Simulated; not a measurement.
# CaF2 (Fluorite) (Fm-3m): notebook

The runs below take CaF2 (Fluorite) through single point, equation of state, with LDA.

Everything below comes from runs of the program. Logs are shortened: lines on timing, memory, paths and dates and some standing lists are left out, and cuts for length are marked.

## 1. The structure

Symmetry: Fm-3m, No. 225, cubic system. Conventional cell: a = 5.462 Å, b = 5.462 Å, c = 5.462 Å, α = 90.00°, β = 90.00°, γ = 90.00°. Ca (site symmetry m-3m) has 8 F at 2.37 Å as nearest neighbours. F (site symmetry -43m) has 4 Ca at 2.37 Å as nearest neighbours.

## 2. Single point, LDA, 12.76 Å³/atom (volume scaled by 0.94)

input.yaml

```yaml
crystal:
  lattice:
    - [0.0, 2.6752496629, 2.6752496629]
    - [2.6752496629, 0.0, 2.6752496629]
    - [2.6752496629, 2.6752496629, 0.0]
  atoms:
    - { symbol: Ca, position: [0.0, 0.0, 0.0] }
    - { symbol: F, position: [0.75, 0.75, 0.75] }
    - { symbol: F, position: [0.25, 0.25, 0.25] }
kpoints:
  mp_grid: { grid: [8, 8, 8] }
scf:
  occupations: { method: fermi_dirac, width: 0.05 }
hamiltonian:
  xc: lda
  pseudopotentials: { kind: all_electron, lapw: { basis_error: 0.002 } }
output:
  forces: true
  stress: true
  eigenvalues: true
```

Potentials or basis: all-electron LAPW, scalar-relativistic.

Command:

```console
> dft run input.yaml --threads 2 --pin off --max-ram 6144MiB --backend cpu --events-out ev --progress --plain --runs-dir out
```

What it wrote:

```text
Warning: RAYON_NUM_THREADS=2 ignored (pool sized by the plan → 2); use --threads N
LAPW: plane waves up to 8.083 Å⁻¹, error target 2.0e-3 eV per atom; small_component_spin mean_spin; F in spheres of 1.130 Å, 7 of its electrons in bands, Dirac shells []; Ca in spheres of 1.187 Å, 18 of its electrons in bands, Dirac shells [] (how accurate: hamiltonian.pseudopotentials.lapw.basis_error, Limitations)
Engine: dft, x86_64-unknown-linux-gnu
Pseudopotentials: kind: all_electron
Pseudopotential: Ca, LAPW, valence charge 18, lapw/all_electron/scalar/gaussian/Ca, Koelling and Harmon's equation, gaussian nucleus
Pseudopotential: F, LAPW, valence charge 7, lapw/all_electron/scalar/gaussian/F, Koelling and Harmon's equation, gaussian nucleus
Functional definition: SPW92
  exchange = slater_x
  correlation = pw_c
Crystal: 3 atoms, lattice volume = 38.293 Å³
Basis set: ecut = 248.89966104665328 eV, 331 PW (Γ), exchange–correlation at level 2
Bands: 20, of which v1, the nominal top of the filled ones, is band 16 counted from 1 (15 counted from 0)
Symmetry: 48 space group operations
Space group: Fm-3m (ITA 225), of the structure as read, at distance tolerance 3.4e-5 Å
k-points: 29 of 512
Non-local potential: Ca, projectors of the file, none
Non-local potential: F, projectors of the file, none
Initial density: superposition of atomic densities (chi_scale 0.1, normalization cell, long waves kept (reshape's long-wave potential 0.00 eV rms))
Initial wavefunctions: plane waves of lowest kinetic energy (no species holds an atomic orbital)
Functional: x = slater, c = lda
iter 1 solved again at ethr=3.28e-3 eV; its pass at ethr=1.00e-1 eV (dr2=1.05e0 eV) is discarded
SCF iter   1: F=—  HF=-23886.512222 eV  |F-HF|=—  |Δ(HF+E_count)|=         —  Δρ=4.86e-2  dr2=1.05e0  ethr=3.28e-3  ⟨swp⟩=2.0  Hψ=3783  notcnv=0
preconditioner: auto → none  [insulator: Δε(μ)=9.153 eV  Ē_g=19.752 eV  σ=0.050 eV  W_gap=1.00  n_scr=14 (ndim 8)  ℏωp=28.1 eV  f_vac=0.000  D(μ)=0.00/eV (n_scr^D=0)  ε∞_Penn≈3.0]
iter 2 solved again at ethr=1.69e-4 eV; its pass at ethr=3.28e-3 eV (dr2=5.40e-2 eV) is discarded
SCF iter   2: F=—  HF=-23885.569261 eV  |F-HF|=—  |Δ(HF+E_count)|=   9.43e-1  Δρ=9.67e-3  dr2=5.40e-2  ethr=1.69e-4  ⟨swp⟩=2.0  Hψ=3311  notcnv=0
SCF iter   3: F=—  HF=-23885.316957 eV  |F-HF|=—  |Δ(HF+E_count)|=   2.52e-1  Δρ=1.04e-2  dr2=5.28e-2  ethr=1.69e-4  ⟨swp⟩=3.0  Hψ=2091  notcnv=0
SCF iter   4: F=—  HF=-23885.305266 eV  |F-HF|=—  |Δ(HF+E_count)|=   1.17e-2  Δρ=8.44e-4  dr2=4.37e-4  ethr=1.65e-4  ⟨swp⟩=2.0  Hψ=1777  notcnv=0
SCF iter   5: F=—  HF=-23885.305076 eV  |F-HF|=—  |Δ(HF+E_count)|=   1.90e-4  Δρ=2.40e-4  dr2=3.02e-5  ethr=1.37e-6  ⟨swp⟩=2.0  Hψ=1769  notcnv=0
SCF iter   6: F=—  HF=-23885.305051 eV  |F-HF|=—  |Δ(HF+E_count)|=   2.59e-5  Δρ=1.04e-4  dr2=5.29e-6  ethr=9.44e-8  ⟨swp⟩=3.0  Hψ=1869  notcnv=0
SCF iter   7: F=—  HF=-23885.305046 eV  |F-HF|=—  |Δ(HF+E_count)|=   4.69e-6  Δρ=2.82e-5  dr2=3.90e-7  ethr=1.65e-8  ⟨swp⟩=2.0  Hψ=1769  notcnv=0
SCF iter   8: F=-23885.305046 eV  HF=-23885.305046 eV  |F-HF|=9.65e-9  |Δ(HF+E_count)|=   3.39e-7  Δρ=2.98e-6  dr2=4.35e-9  ethr=1.22e-9  ⟨swp⟩=2.1  Hψ=1773  notcnv=0
SCF 1 converged in 8 iterations: F = -23885.305046 eV  dr2 = 4.35e-9
SCF converged after 8 iterations
Free energy (F): -23885.305046 eV
Harris-Foulkes:  -23885.305046 eV  (|F-HF|=9.65e-9)
Internal energy: -23885.305046 eV  (E = F + TS)
E sigma→0 (E₀):  -23885.305046 eV
Fermi energy:    7.552771 eV
--- Per-component energies (eV) ---
  E_band       = -2876.185487
  E_kinetic    = 24002.813457
  E_xc         = -1478.291325
  E_electrostatic = -46409.827178  (all electrons and nuclei)
  E_smearing   = -0.000000  (= −TS)
  E_closure    = 0.000000  (closes the sum)
  E_atoms      = -23866.238824  (free atoms, spherical and without spin; not in F)
  Σ components = -23885.305046   (vs F -23885.305046, Δ=0.00e0)
  Basis errors (estimates in eV, not in F): energy 7.2e-4 per atom: plane waves 7.0e-4 (4.0e-4 summed), levels above the bands 3.7e-66, relativity 5.3e-9, radial functions 2.4e-5, core shells 1.4e-8; eigenvalues (radial functions only) 9.9e-6; not estimated: angular momenta, meshes, grids; target (lapw.basis_error) 2.0e-3; muffin-tin radii F 1.130 Å, Ca 1.187 Å
--- Forces (eV/Å), atoms counted from 1 ---
  atom   1  Ca    -0.00000000     0.00000000     0.00000000
  atom   2  F      0.00000000    -0.00000000     0.00000000
  atom   3  F      0.00000000    -0.00000000     0.00000000
  max |Σ_I F_I| component: 1.85e-17 eV/Å
--- Stress (GPa, compression-positive) ---
       -1.337945      -0.000000      -0.000000
       -0.000000      -1.337945      -0.000000
       -0.000000      -0.000000      -1.337945
  P = ⅓ Tr σ = -1.3379 GPa (-13.379 kbar)
--- Band table (eV; the first three rows and the last of 29) ---
  k-point 0: bands = ["-397.2591", "-318.7112", "-318.7112", "-318.7112", "-31.3810", "-15.8558", "-14.9407", "-12.5626", "-12.5626", "-12.5626", "1.4774", "1.4774", "1.4774", "3.5758", "3.5758", "3.5758", "11.1280", "13.1204", "13.1204", "15.5415"]
  k-point 1: bands = ["-397.2591", "-318.7112", "-318.7112", "-318.7112", "-31.3735", "-15.9086", "-14.9902", "-12.5713", "-12.5713", "-12.4782", "1.5574", "1.5574", "1.6301", "3.3732", "3.4957", "3.4957", "11.5451", "13.1607", "13.1607", "15.3723"]
  k-point 2: bands = ["-397.2591", "-318.7112", "-318.7112", "-318.7112", "-31.3553", "-16.0012", "-15.1492", "-12.5922", "-12.5922", "-12.2642", "1.7651", "1.7651", "1.9899", "2.9524", "3.2953", "3.2953", "12.4695", "13.2546", "13.2546", "15.0934"]
  k-point 28: bands = ["-397.2591", "-318.7112", "-318.7112", "-318.7112", "-31.3124", "-15.8727", "-15.8727", "-12.7149", "-12.1464", "-12.1464", "1.3616", "1.5130", "2.7165", "2.7165", "3.5284", "3.7443", "12.2454", "13.8023", "14.0783", "14.0783"]
```

Run time: 2.9 s. Hardware: 2 threads of AMD EPYC 7R43 (Zen 3), shared host; peak memory 0.31 GiB.

Results:

| Property | Result |
| --- | --- |
| Free energy | -23885.3050 eV |
| Pressure | -1.3 GPa |
| Band gap on the k mesh | 7.28 eV, indirect (least direct gap 7.55 eV) |

## 3. Single point, LDA, 13.04 Å³/atom (volume scaled by 0.96)

Changes to input.yaml since step 2:

```diff
@@ -2,5 +2,5 @@
   lattice:
-    - [0.0, 2.6752496629, 2.6752496629]
-    - [2.6752496629, 0.0, 2.6752496629]
-    - [2.6752496629, 2.6752496629, 0.0]
+    - [0.0, 2.69409007, 2.69409007]
+    - [2.69409007, 0.0, 2.69409007]
+    - [2.69409007, 2.69409007, 0.0]
   atoms:
```

Potentials or basis: all-electron LAPW, scalar-relativistic.

Command:

```console
> dft run input.yaml --threads 2 --pin off --max-ram 6144MiB --backend cpu --events-out ev --progress --plain --runs-dir out
```

Wall time 3.3 s (2 threads of AMD EPYC 7R43 (Zen 3), shared host); peak memory 0.29 GiB.

The run converged. Its results:

* Free energy: -23885.2933 eV
* Pressure: -3.2 GPa
* Band gap on the k mesh: 7.15 eV, indirect (least direct gap 7.42 eV)

## 4. Single point, LDA, 13.31 Å³/atom (volume scaled by 0.98)

Changes to input.yaml since step 3:

```diff
@@ -2,5 +2,5 @@
   lattice:
-    - [0.0, 2.69409007, 2.69409007]
-    - [2.69409007, 0.0, 2.69409007]
-    - [2.69409007, 2.69409007, 0.0]
+    - [0.0, 2.7126705887, 2.7126705887]
+    - [2.7126705887, 0.0, 2.7126705887]
+    - [2.7126705887, 2.7126705887, 0.0]
   atoms:
```

Command:

```console
> dft run input.yaml --threads 2 --pin off --max-ram 6144MiB --backend cpu --events-out ev --progress --plain --runs-dir out
```

It took 3.8 s on 2 threads of AMD EPYC 7R43 (Zen 3), shared host; peak memory 0.31 GiB.

It converged, with:

- Free energy: -23885.2724 eV
- Pressure: -4.9 GPa
- Band gap on the k mesh: 7.03 eV, indirect (least direct gap 7.29 eV)

## 5. Single point, LDA, 13.58 Å³/atom

Changes to input.yaml since step 4:

```diff
@@ -2,5 +2,5 @@
   lattice:
-    - [0.0, 2.7126705887, 2.7126705887]
-    - [2.7126705887, 0.0, 2.7126705887]
-    - [2.7126705887, 2.7126705887, 0.0]
+    - [0.0, 2.731, 2.731]
+    - [2.731, 0.0, 2.731]
+    - [2.731, 2.731, 0.0]
   atoms:
```

Command:

```console
> dft run input.yaml --threads 2 --pin off --max-ram 6144MiB --backend cpu --events-out ev --progress --plain --runs-dir out
```

Run time: 3 s. Hardware: 2 threads of AMD EPYC 7R43 (Zen 3), shared host; peak memory 0.31 GiB.

The run converged. Its results:

```
Free energy            : -23885.2434 eV
Pressure               : -6.4 GPa
Band gap on the k mesh : 6.91 eV, indirect (least direct gap 7.17 eV)
```

## 6. Single point, LDA, 13.85 Å³/atom (volume scaled by 1.02)

Changes to input.yaml since step 5:

```diff
@@ -2,5 +2,5 @@
   lattice:
-    - [0.0, 2.731, 2.731]
-    - [2.731, 0.0, 2.731]
-    - [2.731, 2.731, 0.0]
+    - [0.0, 2.7490866198, 2.7490866198]
+    - [2.7490866198, 0.0, 2.7490866198]
+    - [2.7490866198, 2.7490866198, 0.0]
   atoms:
```

Potentials or basis: all-electron LAPW, scalar-relativistic.

Command:

```console
> dft run input.yaml --threads 2 --pin off --max-ram 6144MiB --backend cpu --events-out ev --progress --plain --runs-dir out
```

Wall time 2.8 s (2 threads of AMD EPYC 7R43 (Zen 3), shared host); peak memory 0.31 GiB.

It converged, with:

```yaml
Free_energy: -23885.2072 eV
Pressure: -7.8 GPa
Band_gap_on_the_k_mesh: 6.80 eV, indirect (least direct gap 7.05 eV)
```

## 7. Single point, LDA, 14.12 Å³/atom (volume scaled by 1.04)

Changes to input.yaml since step 6:

```diff
@@ -2,5 +2,5 @@
   lattice:
-    - [0.0, 2.7490866198, 2.7490866198]
-    - [2.7490866198, 0.0, 2.7490866198]
-    - [2.7490866198, 2.7490866198, 0.0]
+    - [0.0, 2.7669383318, 2.7669383318]
+    - [2.7669383318, 0.0, 2.7669383318]
+    - [2.7669383318, 2.7669383318, 0.0]
   atoms:
```

Command:

```console
> dft run input.yaml --threads 2 --pin off --max-ram 6144MiB --backend cpu --events-out ev --progress --plain --runs-dir out
```

Wall time 5.6 s (2 threads of AMD EPYC 7R43 (Zen 3), shared host); peak memory 0.28 GiB.

Results (log left out):

- Free energy: -23885.1647 eV
- Pressure: -9.0 GPa
- Band gap on the k mesh: 6.69 eV, indirect (least direct gap 6.94 eV)

## 8. Single point, LDA, 14.39 Å³/atom (volume scaled by 1.06)

Changes to input.yaml since step 7:

```diff
@@ -2,5 +2,5 @@
   lattice:
-    - [0.0, 2.7669383318, 2.7669383318]
-    - [2.7669383318, 0.0, 2.7669383318]
-    - [2.7669383318, 2.7669383318, 0.0]
+    - [0.0, 2.784562618, 2.784562618]
+    - [2.784562618, 0.0, 2.784562618]
+    - [2.784562618, 2.784562618, 0.0]
   atoms:
```

Command:

```console
> dft run input.yaml --threads 2 --pin off --max-ram 6144MiB --backend cpu --events-out ev --progress --plain --runs-dir out
```

It took 5.5 s on 2 threads of AMD EPYC 7R43 (Zen 3), shared host; peak memory 0.29 GiB.

Results (log left out):

```
Free energy            : -23885.1164 eV
Pressure               : -10.0 GPa
Band gap on the k mesh : 6.58 eV, indirect (least direct gap 6.83 eV)
```

## 9. Equation of state, LDA

Potentials or basis: all-electron LAPW, scalar-relativistic.

No new run: the results of the series are fitted here.

Results:

```
Equilibrium volume : 12.59 Å³/atom (rough: see the caveat)
Bulk modulus       : 102 GPa (rough)
```

Energy against volume, from the lowest point:
| volume (Å³/atom) | energy (meV/atom) |
| --- | --- |
| 12.764 | 0.00 |
| 13.036 | 3.91 |
| 13.308 | 10.87 |
| 13.579 | 20.54 |
| 13.851 | 32.60 |
| 14.122 | 46.80 |
| 14.394 | 62.87 |

Caveat: the minimum lies near or beyond the end of the volumes run.
